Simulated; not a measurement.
**Calculated ¹⁸⁹Os NMR of the central transition for Li4H6Os**

Cell: a Materials Project structure (computed, not necessarily an observed phase).

Space group R-3c:H (No. 167); a = 8.1917, c = 10.0894 Å, γ = 120.00°.

| site | Wyckoff | site symmetry | x | y | z |
| --- | --- | --- | --- | --- | --- |
| Li1 | 6a | 32 | 0.0000 | 0.0000 | 0.2500 |
| Li3 | 18e | .2 | 0.0748 | 0.7415 | 0.5833 |
| H | 36f | 1 | 0.1414 | 0.1904 | 0.4015 |
| Os | 6b | -3. | 0.0000 | 0.0000 | 0.5000 |

One atom of each set is listed; the run and its k-mesh use a cell of 22 atoms with edges of 5.80, 5.80, 5.80 Å.

Method: Kohn–Sham DFT, r2SCAN, plane waves and PAW, scalar-relativistic, 500 eV cutoff, Γ-centred 5×5×5 k-points, Fermi–Dirac smearing 0.05 eV.

¹⁸⁹Os has I = 3/2 and Q = 856.0 mb (Pyykkö 2018); at 35.2 T its Larmor frequency is ν₀ = 118.0 MHz (from the bare nuclear moment; shielding lowers the observed one by a per cent or two). Only the quadrupole interaction is simulated: positions count from each site's isotropic chemical shift, and shift anisotropy, dipolar and J coupling are left out.

Problem. Simulate the second-order pattern (static powder, Gaussian broadening 200 kHz) of site Os (6 H at 1.72 Å).

Solution. The calculation gives C_Q = 55.0 MHz and η = 0.00, so ν_Q = 27.5 MHz and the centre of gravity lies at -5433 ppm (-641 kHz).

```
offset (kHz)  height
     -2356.6       2
     -2259.7      21
     -2162.9      71
     -2066.0     100
     -1969.1      82
     -1872.3      62
     -1775.4      52
     -1678.5      46
     -1581.6      42
     -1484.8      39
     -1387.9      37
     -1291.0      35
     -1194.2      34
     -1097.3      33
     -1000.4      32
      -903.6      31
      -806.7      31
      -709.8      30
      -613.0      30
      -516.1      30
      -419.2      29
      -322.4      29
      -225.5      29
      -128.6      29
       -31.7      27
        65.1      24
       162.0      24
       258.9      24
       355.7      25
       452.6      26
       549.5      28
       646.3      30
       743.2      33
       840.1      37
       936.9      44
      1033.8      58
      1130.7      71
      1227.6      51
      1324.4      15
      1421.3       1
```

An axis of threefold or higher order runs through Os, so V_zz lies along it and η is zero.

With ν_Q/ν₀ up to 0.23, terms beyond second order are no longer negligible.

Spin–orbit coupling is left out, which by the program's warning shifts gradients at and beside heavy atoms such as Os by some per cent, and by up to a factor of two.

The run behind this (22 atoms in its input) took 32 s on one thread of Arm Neoverse V2. Launch command: `dft run input.yaml --threads 1 --pin off --max-ram 2560MiB --backend cpu --events-out ev --progress --plain --runs-dir out`. The host was shared, so the time is rough. The program was a development build.
